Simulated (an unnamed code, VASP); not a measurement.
Given: the input of a run of the unnamed code on Os.

input.yaml

```yaml
crystal:
  lattice:
    - [2.7341, 0.0, 0.0]
    - [-1.36705, 2.3678000565, 0.0]
    - [0.0, 0.0, 4.3197]
  atoms:
    - { symbol: Os, position: [0.6666666667, 0.3333333333, 0.75] }
    - { symbol: Os, position: [0.3333333333, 0.6666666667, 0.25] }
hamiltonian:
  xc: r2scan
  pseudopotentials: { kind: paw_fr }
magnetization:
  noncollinear: true
  spin_orbit: true
kpoints:
  mp_grid: { grid: [8, 8, 5] }
  band_path:
    path:
      - [[0.0, 0.0, 0.0], [0.5, 0.0, 0.0], [0.3333333333, 0.3333333333, 0.0], [0.0, 0.0, 0.0], [0.0, 0.0, 0.5], [0.5, 0.0, 0.5], [0.3333333333, 0.3333333333, 0.5], [0.0, 0.0, 0.5]]
      - [[0.5, 0.0, 0.5], [0.5, 0.0, 0.0]]
      - [[0.3333333333, 0.3333333333, 0.0], [0.3333333333, 0.3333333333, 0.5]]
    npoints: 14
scf:
  occupations: { method: fermi_dirac, width: 0.05 }
  n_extra_bands: 6
output:
  forces: true
  stress: true
  eigenvalues: true
  fatbands: true
```

Potentials or basis: unnamed-code PAW.

The run is started by

```bash
$ dft run input.yaml --threads 2 --pin off --max-ram 5632MiB --backend cpu --events-out ev --progress --plain --runs-dir out
```

Translate it to VASP 6.6.1. Potentials there: VASP PAW PBE potentials, release 64 (Os).

As run (the cutoff follows the program's own potentials):

File INCAR:

```
ALGO = Normal
EDIFF = 1E-6
ENCUT = 520
GGA_COMPAT = False
ISIF = 2
ISMEAR = -1
LASPH = True
LCHARG = False
LMAXMIX = 4
LMIXTAU = True
LORBIT = 11
LREAL = False
LSORBIT = True
LWAVE = False
MAGMOM = 0 0 0 0 0 0
METAGGA = R2SCAN
NELM = 60
PREC = Accurate
SIGMA = 0.05
```

The input KPOINTS:

```
k-points
0
Gamma
  8 8 5
```

POSCAR

```
Os
1.0
    2.7341000000      0.0000000000      0.0000000000
   -1.3670500000      2.3678000565      0.0000000000
    0.0000000000      0.0000000000      4.3197000000
Os
2
Direct
    0.6666666667      0.3333333333      0.7500000000
    0.3333333333      0.6666666667      0.2500000000
```

KPOINTS_OPT

```
path GMKGALHA,LM,KH
10
line-mode
reciprocal
 0.0000000000  0.0000000000  0.0000000000  G
 0.5000000000  0.0000000000  0.0000000000  M

 0.5000000000  0.0000000000  0.0000000000  M
 0.3333333333  0.3333333333  0.0000000000  K

 0.3333333333  0.3333333333  0.0000000000  K
 0.0000000000  0.0000000000  0.0000000000  G

 0.0000000000  0.0000000000  0.0000000000  G
 0.0000000000  0.0000000000  0.5000000000  A

 0.0000000000  0.0000000000  0.5000000000  A
 0.5000000000  0.0000000000  0.5000000000  L

 0.5000000000  0.0000000000  0.5000000000  L
 0.3333333333  0.3333333333  0.5000000000  H

 0.3333333333  0.3333333333  0.5000000000  H
 0.0000000000  0.0000000000  0.5000000000  A

 0.5000000000  0.0000000000  0.5000000000  L
 0.5000000000  0.0000000000  0.0000000000  M

 0.3333333333  0.3333333333  0.0000000000  K
 0.3333333333  0.3333333333  0.5000000000  H
```

Potentials or basis: VASP PAW PBE potentials, release 64 (Os).

Launch:

```bash
$ cat potpaw_PBE.64/Os/POTCAR > POTCAR
$ mpirun -np 1 vasp_ncl > vasp.out
```

Both were run:

|  | VASP | unnamed code | unnamed code less VASP |
| --- | --- | --- | --- |
| gap on the k mesh at the Fermi level (eV) | none | none | - |
| pressure (GPa) | 1.7 | 0.6 | -1.15 |
| largest component of the traceless stress (GPa) | 0.76 | 0.66 | -0.093 |

A gap of «none» marks a metal or a gap that the smearing closes. The two sets of potentials don't hold the same shells in valence.

Caveats: the PAW data sets were made with another functional, which shifts forces and pressure a little (VASP); the PAW data sets come from PBE, with cores solved anew for the run's functional, which leaves a small shift of forces and pressure (unnamed code).

Time and hardware:

- unnamed code: 38 s of wall time on 2 threads of an Intel Xeon at 2.5 GHz (Skylake/Cascade Lake), started by `dft run input.yaml --threads 2 --pin off --max-ram 5632MiB --backend cpu --events-out ev --progress --plain --runs-dir out`.

Each time is that of a single run on a shared host, so it is rough. A time includes anything else that the run computed. The unnamed code was a development build. These times show the scale of the cost.
